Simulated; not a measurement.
# How far is PAW off for CdS?

```xyz
4
Lattice="4.1348 0.0000 0.0000 -2.0674 3.5808 0.0000 0.0000 0.0000 6.7490" Properties=species:S:1:pos:R:3 pbc="T T T"
Cd    0.0000    2.3872    0.0000
Cd    2.0674    1.1936    3.3745
S     0.0000    2.3872    2.5984
S     2.0674    1.1936    5.9729
```

Atom numbers follow the list: Cd1, Cd2, S3, S4.

The cell is COD entry 9008862, as deposited and not checked against the literature; nothing was relaxed. It differs from other determinations.

Methods: DFT, PBE, PAW with the program's default frozen-core files, scalar-relativistic; DFT, PBE, all-electron LAPW, scalar-relativistic.

For PAW: a Γ-centred 7×7×4 k mesh, Fermi–Dirac smearing of 0.01 eV, cutoff 420 eV, no spin polarisation. LAPW targets a basis error of 1 meV/atom. The runs share mesh, smearing and spin set-up. Plane-wave (PAW) pressures include the program's estimate of the Pulay term.

Stress and pressure are positive in compression.

Levels count from the top of the valence band.

PAW results:

```tsv
quantity	PAW
pressure (GPa)	2.53
stress xx (GPa)	3.27
stress zz (GPa)	1.03
force on Cd1, z (eV/Å)	0.260
force on S3, z (eV/Å)	-0.260
band gap (eV)	1.226
highest filled level at Γ (eV)	0.000
lowest empty level at Γ (eV)	1.226
highest filled level at L (eV)	-1.270
lowest empty level at L (eV)	3.519
highest filled level at K (eV)	-1.743
lowest empty level at K (eV)	4.806
```

Problem. What does full-potential LAPW give for the same quantities?

Solution. 
```json
{"quantity": "pressure (GPa)", "LAPW": "2.56"}
{"quantity": "stress xx (GPa)", "LAPW": "3.31"}
{"quantity": "stress zz (GPa)", "LAPW": "1.06"}
{"quantity": "force on Cd1, z (eV/Å)", "LAPW": "0.261"}
{"quantity": "force on S3, z (eV/Å)", "LAPW": "-0.261"}
{"quantity": "band gap (eV)", "LAPW": "1.226"}
{"quantity": "highest filled level at Γ (eV)", "LAPW": "0.000"}
{"quantity": "lowest empty level at Γ (eV)", "LAPW": "1.226"}
{"quantity": "highest filled level at L (eV)", "LAPW": "-1.269"}
{"quantity": "lowest empty level at L (eV)", "LAPW": "3.520"}
{"quantity": "highest filled level at K (eV)", "LAPW": "-1.742"}
{"quantity": "lowest empty level at K (eV)", "LAPW": "4.807"}
```

Timing: of two timed runs behind this (inputs of 4 atoms), the shorter needed 51 s of wall time and the longer 99 s, on one thread (processor not recorded). Launch command: `dft run input.yaml --threads 1 --pin off --max-ram 3072MiB --backend cpu --events-out ev --progress --plain --runs-dir out`. The program was a development build.
